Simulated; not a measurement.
MnSe: course of a relaxation

Method: DFT PBEsol, scalar-relativistic, plane waves, PAW. (420 eV cutoff, 12×12×12 k-mesh, Gaussian smearing of 0.10 eV, collinear spin)

What was changed: relaxed at -1 GPa.

Command:

```bash
dft run input.yaml --threads 1 --pin off --max-ram 2560MiB --backend cpu --events-out ev --progress --plain --runs-dir out
```

Input:

```yaml
crystal:
  lattice:
    - [0.0, 2.9151420792, 2.9151420792]
    - [2.9151420792, 0.0, 2.9151420792]
    - [2.9151420792, 2.9151420792, 0.0]
  atoms:
    - { symbol: Mn, position: [0.0, 0.0, 0.0], spin: 4.6 }
    - { symbol: Se, position: [0.75, 0.75, 0.75] }
basis:
  ecutwfc: 420
kpoints:
  mp_grid: { grid: [12, 12, 12] }
hamiltonian:
  xc: pbesol
scf:
  occupations: { method: gaussian, width: 0.1 }
output:
  forces: true
  stress: true
  eigenvalues: true
  populations: true
magnetization:
  spin_polarized: true
relax:
  adjacent_minimum: "off"
  f_tol: 0.008
  max_steps: 50
  cell: { stress_tol: 0.08, p_target: -1.0 }
```

F is the free energy. Steps run on the plane waves of an earlier cell, but the last one, and at times one on the way, on a freshly chosen basis, so a repeated geometry can differ a little in energy. The relaxation lowers the enthalpy F + PV at the target pressure, so F itself can rise.

Steps:

```csv
step,F − F(1) (eV),largest force component (eV/Å),V (Å³/atom),P (GPa)
1,0.0000,0.000,24.773,-0.39
2,0.0018,0.000,25.014,-0.78
3,0.0034,0.000,25.151,-1.00
4,0.0033,0.000,25.151,-1.00
```

Relaxed structure:

```
CELL_PARAMETERS angstrom
0.00000 2.92991 2.92991
2.92991 0.00000 2.92991
2.92991 2.92991 0.00000
ATOMIC_POSITIONS crystal
Mn 0.00000 0.00000 0.00000
Se 0.75000 0.75000 0.75000
```

It takes space group F-43m (No. 216, cubic). The conventional cell has a = 5.860 Å, b = 5.860 Å, c = 5.860 Å, α = 90.00°, β = 90.00°, γ = 90.00°. Around Mn (site symmetry -43m) lie 4 Se at 2.54 Å. Se (site symmetry -43m) is surrounded by 4 Mn at 2.54 Å.

The run converged. It took 68 s on 1 thread of Arm Neoverse V1, with other jobs on the host, peak memory 0.47 GiB.